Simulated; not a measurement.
**How fast does Bi move in AlN?**

The calculation used DFT PBE, scalar-relativistic, plane waves, PAW. (420 eV cutoff, 2×2×2 k-mesh, shifted by half a step, Gaussian smearing of 0.02 eV, no spin polarisation)

Host crystal, relaxed:

```
Al N
1.0
     0.00000    2.20159    2.20159
     2.20159    0.00000    2.20159
     2.20159    2.20159    0.00000
Al N
1 1
Direct
  0.00000 0.00000 0.00000
  0.75000 0.75000 0.75000
```

In a supercell of 32 host sites, Bi trades places with a neighbouring N vacancy, moving 2.73 Å. Climbing-image nudged elastic band at fixed cell; the order of the saddle wasn't checked, and the small cell leaves errors of about a tenth of an eV.

A cell with an odd number of electrons and no spin polarisation is a metal by construction and may be lower with spin. Spin-orbit coupling is left out, which matters for the bands and energies of heavy elements.

```
image path (Å) E − E(0) (eV)
    0      0.00          0.000
    1      0.89          0.477
    2      1.78          0.958
    3      2.68          1.526
    4      3.57          0.958
    5      4.46          0.482
    6      5.35          0.000
```

Q: What are the barriers forward and back, and what attempt frequency does the shape suggest?

A: Forward 1.53 eV, back 1.53 eV, the ends being level. For a sinusoidal profile E_b sin²(πx/l), with the Bi atom alone moving, ν = (1/l)√(E_b/2m) = 2.2×10¹² s⁻¹, within an order of magnitude of the customary 10¹³ s⁻¹; a true prefactor needs the vibrations at the minimum and at the saddle.

Q: With ν = 10¹³ s⁻¹, how often does the exchange happen at 300, 600 and 1000 K once atom and vacancy are neighbours, taking the host as solid throughout? Does that give the diffusivity?

A: k = ν exp(−E_b/k_BT):
| T (K) | k (1/s) | wait (s) |
| --- | --- | --- |
| 300 | 2.4×10⁻¹³ | 4.2×10¹² |
| 600 | 1.5 | 0.65 |
| 1000 | 2.1×10⁵ | 4.9×10⁻⁶ |

No. The atom can jump only when a vacancy is beside it, so where vacancies are thermal the activation energy of diffusion adds the vacancy's formation energy less any binding to Bi; where doping, quenching or off-stoichiometry fixes their number, it doesn't. And repeated exchanges only swap the two back and forth: Bi gets on when the vacancy moves round it by other jumps, which the correlation factor counts. An error of 0.1 eV in the barrier changes k by a factor of 48 at 300 K and 3.2 at 1000 K.

Cost: 1 run of about 15 core-minutes, on Arm Neoverse V2 (shared hosts).